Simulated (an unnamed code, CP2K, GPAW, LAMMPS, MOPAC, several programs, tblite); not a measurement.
**HgSe (P3_221) from semi-empirical methods to plane-wave DFT**

HgSe (P3_221) from a database of computed structures, relaxed with r2SCAN+rVV10 in the unnamed code, was computed with several methods. Space group P3_221 (No. 154), trigonal; conventional cell a = 4.300 Å, c = 9.806 Å, 26.17 Å³ an atom. Around Hg lie 2 Se at 2.52 Å; around Se lie 2 Hg at 2.52 Å. Calculated for a static, non-magnetic cell.

```cif
data_structure
_symmetry_space_group_name_H-M 'P3_221'
_symmetry_Int_Tables_number 154
_cell_length_a 4.2998
_cell_length_b 4.2998
_cell_length_c 9.8056
_cell_angle_alpha 90.000
_cell_angle_beta 90.000
_cell_angle_gamma 120.000
_cell_volume 157.00
loop_
_atom_site_label
_atom_site_type_symbol
_atom_site_symmetry_multiplicity
_atom_site_Wyckoff_symbol
_atom_site_fract_x
_atom_site_fract_y
_atom_site_fract_z
_atom_site_occupancy
Hg1 Hg 3 a 0.00000 0.69818 0.33333 1
Se1 Se 3 b 0.00000 0.51340 0.83333 1
```

Gaps and times are for a single point on this cell; volume and bulk modulus come from each method's own relaxation or energy curve at fixed shape, which is too stiff where a cell has free coordinates or axes. Times are rough, from shared hosts (Arm Neoverse V2), and each method has its own mesh and cell size. A dagger marks a closed or tiny gap in a crystal that DFT finds insulating: a failure of the method or a wrong SCF state. A double dagger marks a value from a curve with shape and coordinates held. PM6 (MOPAC): levels, charges or heat of formation failed a check of plausibility, so no values are given. PM6 (MOPAC), PM7 (MOPAC), GFN1-xTB (tblite), GFN2-xTB (tblite) treat a cluster of cells at its zone centre, which samples few k points: where these miss a band edge, the gap comes out too large for that reason alone. Gaps from k meshes are read at a limited set of points (mesh, symmetry points, PBE's band edges), so each method's own least gap may be somewhat smaller. Force fields have no electrons; where one was fitted to this phase, its volume and modulus reflect the fit. xTB and the PM methods were fitted mostly to molecules, and can miss a solid's gap by electronvolts. Minimal bases can be far off for gaps. Curves at held shape can't give the bulk modulus of a layered or molecular crystal, so none is listed. GLLB-SC's gap includes the derivative discontinuity. d marks a direct gap, i an indirect one (no mark: not told apart), a dash a value that wasn't computed or didn't pass its checks.

```csv
method,kind,gap (eV),own volume (Å³/atom),bulk modulus (GPa),atoms computed,processor time
CdTeZnSeHgS0.sw (LAMMPS),force field,–,–,–,6,–
GFN1-xTB (tblite),tight binding,0.12†,26.51‡,–,54,–
PM7 (MOPAC),semi-empirical,4.60,23.83‡,–,54,–
PM6 (MOPAC),semi-empirical,–,–,–,54,–
GFN2-xTB (tblite),tight binding,0.76,–,–,54,–
"light PBE (260 eV, its own mesh)",light plane-wave,0.84 i,–,–,6,7.9 s
PBE/SZV (CP2K),small basis,0.98 i,–,–,6,–
PBE/DZVP (CP2K),small basis,0.86 i,28.04‡,–,6,–
PBE,semilocal,0.84 i,–,–,6,69 s
GLLB-SC (GPAW),model potential,1.48,–,–,6,–
r2SCAN,semilocal,1.07 i,–,–,6,2.1 min
```

Against r2SCAN (1.07 eV) and with closed or daggered gaps left aside, the nearest gap at the points sampled is that of PBE/SZV (CP2K) (-0.09 eV) and the farthest that of PM7 (MOPAC) (+3.53 eV). r2SCAN is only a yardstick of convenience: semilocal gaps usually lie below measured ones, which GLLB-SC and hybrids aim to mend.

Relaxed on its own, the cell leaves this structure with CdTeZnSeHgS0.sw (LAMMPS), so no volume is listed.

Spin-orbit coupling is left out; in compounds of Pb, Bi, Tl or Hg it can lower a gap by up to about 1 eV, split its edges or invert the bands.
